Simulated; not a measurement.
¹⁷O NMR of the central transition in LiH4SNO4

Cell: a Materials Project structure (computed, not necessarily an observed phase).

Space group Pna2_1 (No. 33); a = 8.8874, b = 9.3087, c = 5.3072 Å.

| site | Wyckoff | site symmetry | x | y | z |
| --- | --- | --- | --- | --- | --- |
| Li | 4a | 1 | 0.8210 | 0.4133 | 0.2622 |
| H5 | 4a | 1 | 0.5962 | 0.3481 | 0.7128 |
| H6 | 4a | 1 | 0.9794 | 0.2302 | 0.9308 |
| H10 | 4a | 1 | 0.0936 | 0.8391 | 0.1629 |
| H13 | 4a | 1 | 0.4876 | 0.8112 | 0.1528 |
| S | 4a | 1 | 0.7058 | 0.0843 | 0.2612 |
| N | 4a | 1 | 0.5007 | 0.7137 | 0.2418 |
| O29 | 4a | 1 | 0.2241 | 0.7831 | 0.6609 |
| O30 | 4a | 1 | 0.0396 | 0.4021 | 0.2574 |
| O31 | 4a | 1 | 0.7571 | 0.0596 | 0.5273 |
| O32 | 4a | 1 | 0.7473 | 0.4581 | 0.6040 |

One atom of each set is listed.

All values are calculated (DFT, r2SCAN, plane waves and PAW, scalar-relativistic, 500 eV cutoff, Γ-centred 3×3×5 k-points, Fermi–Dirac smearing 0.02 eV), not measured.

¹⁷O has I = 5/2 and Q = -25.58 mb (Pyykkö 2018); at 35.2 T its Larmor frequency is ν₀ = 203.3 MHz. Only the quadrupole interaction is simulated: positions count from each site's isotropic chemical shift, and J coupling is left out, as are shift anisotropy and dipolar coupling, which fast spinning averages.

Question: Give C_Q, η, the quadrupolar product P_Q = |C_Q|(1 + η²/3)^½, the second-order isotropic shift and the breadth of the pattern (fast magic-angle spinning) for each O site.

Answer: 

```tsv
site	first shell	C_Q (MHz)	η	P_Q (MHz)	δ_QIS (ppm)	breadth (kHz)
O29	1 S at 1.48 Å, 1 Li at 1.95 Å, angle 140°	-8.60	0.03	8.60	-10.7	4.72
O30	1 S at 1.48 Å, 1 Li at 1.95 Å, angle 172°	-8.54	0.04	8.54	-10.6	4.68
O31	1 S at 1.50 Å, 1 Li at 1.97 Å; also 1 H at 1.78 Å	-8.72	0.08	8.73	-11.1	4.93
O32	1 S at 1.50 Å, 1 Li at 1.97 Å; also 1 H at 1.78 Å	-8.74	0.12	8.76	-11.1	5.02
```

δ_QIS = −(ν_Q²/30ν₀²)[I(I+1) − 3/4](1 + η²/3) × 10⁶ ppm with ν_Q = 3|C_Q|/[2I(2I−1)]; it falls as 1/B₀² in ppm, and the breadth as 1/B₀ in kHz.

At O29, O30, O31 and O32 V_zz points along the shorter of its two bonds, to S (within 1°) in each case.

The largest force is 0.5 eV/Å, so the atoms aren't at the calculated equilibrium and relaxing them would move these values.

Timing: the run behind this (44 atoms in its input) took 3.7 min (wall time) on one thread of Arm Neoverse V2. Command: `dft run input.yaml --threads 1 --pin off --max-ram 2560MiB --backend cpu --events-out ev --progress --plain --runs-dir out`. The host was shared, and the program was a development build.
